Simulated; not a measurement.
**What DFT gives for YbIr2**

```
Yb Ir
1.0
     0.00000    7.48739    7.48739
     3.74369    0.00000    3.74369
     3.74369    3.74369    0.00000
Yb Ir
4 8
Direct
  0.00000 0.00000 0.00000
  0.50000 0.00000 0.00000
  0.12500 0.25000 0.25000
  0.62500 0.25000 0.25000
  0.31250 0.62500 0.62500
  0.81250 0.62500 0.62500
  0.06250 0.62500 0.62500
  0.56250 0.62500 0.62500
  0.31250 0.62500 0.12500
  0.81250 0.62500 0.12500
  0.31250 0.12500 0.62500
  0.81250 0.12500 0.62500
```

Level: PBE, with U_eff = 2.33 eV on Yb f (all-electron-ortho-atomic projectors), collinear spin; 420 eV; 2×4×4 Γ-centred mesh; fermi-dirac occupations (width 0.1 eV); the program, fixed geometry.

The state carries no moments; the state need not be the lowest.

- Stress: The pressure is 6.2 GPa (compression positive), so with the atoms held at these fractions the cell would first expand.
- Electronic structure: It is a metal, with about 18 states/eV a cell as the mean within 0.25 eV of the Fermi level, mostly Ir d (63 %) and Yb f (28 %).
- Charges: Bader charges in e: Yb +1.36, Ir -0.68. In the mean Yb gives up most and Ir takes most.
- Contacts: Ir–Ir at 2.65 Å: least valence density 0.49 e/Å³ and ELF 0.36 there. Yb–Ir at 3.10 Å: least valence density 0.19 e/Å³ and ELF 0.11 there. Yb–Yb at 3.24 Å: least valence density 0.09 e/Å³ and ELF 0.04 there. These are pseudo-fields; inside the PAW spheres they differ from the all-electron ones.

Origin: a database entry at a rescaled volume. Caveats: the input typed no starting moments; the k mesh is coarse if the cell is a metal.

The run behind this (12 atoms in its input) took 1.8 min of wall time on 2 threads (processor not recorded). The program was a development build.
